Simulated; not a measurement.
Runs of the program on NaNiO2. The structure is monoclinic, space group C2/m (No. 12). Conventional cell: a = 5.330 Å, b = 2.860 Å, c = 5.590 Å, α = 90.00°, β = 110.50°, γ = 90.00°. Around Ni (site symmetry 2/m) lie 6 O at 1.95 to 2.17 Å. Na (site symmetry 2/m) has 6 O at 2.29 to 2.34 Å as nearest neighbours. O (site symmetry m) has 3 Ni at 1.95 to 2.17 Å as nearest neighbours.

| task | level | cell | points for each segment of the path | gap on the mesh (eV) | pressure (GPa) | moment (μB) | relaxed volume (Å³/atom) | largest force (eV/Å) |
| --- | --- | --- | --- | --- | --- | --- | --- | --- |
| relaxation of cell and atoms | RPBE | relaxed | - | - | 0.0 | 1.00 | 10.72 | - |
| band structure | RPBE | as given | 14 | none | (a) | 1.00 | - | (b) |
| band structure | revPBE | as given | 14 | none | 3.7 | 1.00 | - | 0.85 |
| relaxation of cell and atoms | PBEsol+D3(BJ) | relaxed | - | - | 0.0 | 1.00 | 9.50 | - |

Alike in all rows: potentials or basis built-in PAW; spin collinear, ferromagnetic start; k mesh 11 × 11 × 5; cutoff (eV) 420; smearing fermi-dirac 0.05 eV.

Task: Estimate the missing entries.

Result: (a) 5.0; (b) 0.81.

Caveats: a cell with one magnetic atom can't hold antiferromagnetic order, which such compounds often take; the PAW data sets come from PBE, with cores solved anew for the run's functional, which leaves a small shift of forces and pressure; the plane-wave basis is chosen anew once the cell has moved, so the energies of steps on either side of that aren't comparable (some runs); semilocal functionals often make such compounds metallic where correlation or magnetic order opens a gap, which also shifts bond lengths (some runs).

A gap of «none» marks a metal or a gap under the smearing width.

Wall time of the runs with 4 atoms in the input: RPBE band structure, 12 s; revPBE band structure, 12 s; PBEsol+D3(BJ) cell relaxation, 29 s; RPBE cell relaxation, 61 s. They ran on 2 threads of AMD EPYC 9R45 (Zen 5) or Intel Xeon 6975P-C (Granite Rapids). Launch command: `dft run input.yaml --threads 2 --pin off --max-ram 5632MiB --backend cpu --events-out ev --progress --plain --runs-dir out`. Each time covers all that its run computed. The hosts were shared with other jobs. The program was a development build.
